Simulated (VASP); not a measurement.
Wanted: the native input for a VASP 6.6.1 run.

* Task: relaxation of cell and atoms
* Functional: PBE
* Dispersion: D3
* Potentials or basis: VASP PAW PBE potentials, release 64 (Sn_d, Sr_sv, O)
* Cutoff: 600 eV
* k mesh: 5 × 5 × 5
* Occupations: fermi-dirac, width 0.05 eV
* Spin: no spin polarisation
* Further INCAR settings: ALGO = Normal; EDIFF = 1e-06; IBRION = 2; EDIFFG = -0.02; NSW = 60; ISIF = 3

The structure of Sr3SnO lies in POSCAR:

```
Sr3SnO
1.0
    5.1200000000      0.0000000000      0.0000000000
    0.0000000000      5.1200000000      0.0000000000
    0.0000000000      0.0000000000      5.1200000000
Sn Sr O
1 3 1
Direct
    0.0000000000      0.0000000000      0.0000000000
    0.5000000000      0.5000000000      0.0000000000
    0.5000000000      0.0000000000      0.5000000000
    0.0000000000      0.5000000000      0.5000000000
    0.5000000000      0.5000000000      0.5000000000
```

One way to write it, as run:

INCAR

```
SYSTEM = Sr3SnO
ALGO = Normal
EDIFF = 1E-6
EDIFFG = -0.02
ENCUT = 600
GGA = PE
IBRION = 2
ISIF = 3
ISMEAR = -1
IVDW = 11
LASPH = .TRUE.
LCHARG = .FALSE.
LREAL = .FALSE.
LWAVE = .FALSE.
NELM = 80
NSW = 60
PREC = Accurate
SIGMA = 0.05
```

KPOINTS

```
k-points
0
G
  5 5 5
  0 0 0
```

Potentials or basis: VASP PAW PBE potentials, release 64 (Sn_d, Sr_sv, O).

Command:

```console
$ cat potpaw_PBE.64/Sn_d/POTCAR potpaw_PBE.64/Sr_sv/POTCAR potpaw_PBE.64/O/POTCAR > POTCAR
$ mpirun -np 1 vasp_std > vasp.out
```

It gave:

```yaml
Relaxed_volume: 26.96 Å³/atom
Relaxed_cell: a = 5.127 Å, b = 5.127 Å, c = 5.127 Å, α = 90.00°, β = 90.00°, γ = 90.00°
Space_group_after_relaxing_to_0.05_Å: Pm-3m (No. 221)
Energy_gained_by_relaxing: 0.1 meV/atom
Ionic_steps: 2
Pressure_after_relaxing: 0.0 GPa
Band_gap_on_the_k_mesh: none (metal or under the smearing width)
Dispersion_energy_per_atom: -0.198 eV
```

Caveat: pairwise dispersion overbinds metals, which lowers pressure and volume.

Wall time 36 s on 1 thread of Intel(R) Xeon(R) 6975P-C (Granite Rapids), on a shared host, peak memory 0.3 GiB.
